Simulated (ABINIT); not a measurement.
## NbRu: single point with PBEsol

NbRu:

```
CELL_PARAMETERS angstrom
3.18400 0.00000 0.00000
0.00000 3.18400 0.00000
0.00000 0.00000 3.18400
ATOMIC_POSITIONS crystal
Ru 0.50000 0.50000 0.50000
Nb 0.00000 0.00000 0.00000
```

```json
{"Program": "ABINIT 10.8.3 (patched build)", "Task": "single point", "Functional": "PBEsol", "Potentials or basis": "PseudoDojo NC SR PBEsol v0.4.1 standard", "Cutoff": "1143 eV", "k mesh": "8 × 8 × 8", "Occupations": "fermi-dirac, width 0.05 eV", "Spin": "no spin polarisation"}
```

```
Pressure                                              : -9.4 GPa
Band gap on the k mesh                                : none (metal or under the smearing width)
Valence electrons inside the program's atomic spheres : Ru 12.87; Nb 9.34
```

Levels at points of the mesh, in eV from the Fermi level:
```tsv
k point	band 11	band 12	band 13	band 14	band 15	band 16	band 17	band 18
(0.00, 0.00, 0.00)	-5.65	-2.26	-2.26	-2.26	0.82	0.82	3.38	3.38
(0.50, 0.00, 0.00)	-3.71	-2.31	-2.17	-2.17	-1.26	-0.25	-0.25	0.97
(0.50, 0.50, 0.00)	-3.90	-3.90	-0.26	0.08	1.01	1.01	1.33	3.19
(0.50, 0.50, 0.50)	-3.41	-2.87	-2.87	-2.87	-0.18	-0.18	3.33	3.33
```

It took 54 s on 1 thread of Arm Neoverse V2, with other jobs on the host, peak memory 0.09 GiB.
